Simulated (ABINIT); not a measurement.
A run of ABINIT 10.8.3 (patched build) is set up as follows.

The input run.abi:

```
# Pseudopotentials
pp_dirpath "./"
pseudos "Sr.GGA_PBE-JTH.xml, N.GGA_PBE-JTH.xml"

# Structure
acell 3*1.0 Angstrom
rprim
    -1.9055202593     1.9055202593     3.1450337593
     1.9055202593    -1.9055202593     3.1450337593
     1.9055202593     1.9055202593    -3.1450337593
ntypat 2
znucl 38 7
natom 3
typat 1 2 2
xcart
    -0.0634156509     0.0209176944    -0.0588679156
    -0.0632896190     0.0144036457     4.7204044916
    -0.0442047885    -0.0147349295     7.0348971827
chkprim 0
chksymtnons 0
tolsym 1.0e-6

# Plane-wave basis
ecut 707.496042 eV
pawecutdg 48.0

# k points
kptopt 1
ngkpt 10 10 10
nshiftk 1
shiftk 0.0 0.0 0.0

# Exchange and correlation
ixc 11

# Bands and occupations
nband 14
occopt 3
tsmear 0.00183747

# SCF cycle
nstep 100
tolvrs 1.0e-9

# Output
iomode 3
prtwf 0
prteig 0
prtebands 0
enunit 2
prtden 1
prtvha 1
prtvclmb 1
prtpot 1
```

Potentials or basis: JTH PAW PBE v2.0.

The run is started by

```console
$ abinit run.abi > log 2>&1
```

Problem. Estimate the band gap on the k mesh.

Solution. None (metal or under the smearing width).

Problem. Estimate the largest force.

Solution. 1.692 eV/Å.

Problem. Estimate the pressure.

Solution. 3.1 GPa.

Forces in eV/Å, atoms in the order of the input:
```
Sr   0.023 -0.047 -0.020
N    0.011 -0.007 -1.670
N   -0.034  0.053  1.690
```

Caveat: the atomic spheres overlap.

The PBE single point behind this (3 atoms in its input) took 8.3 min of wall time on one thread of Arm Neoverse V1. The host was shared with other jobs, which can slow a run.
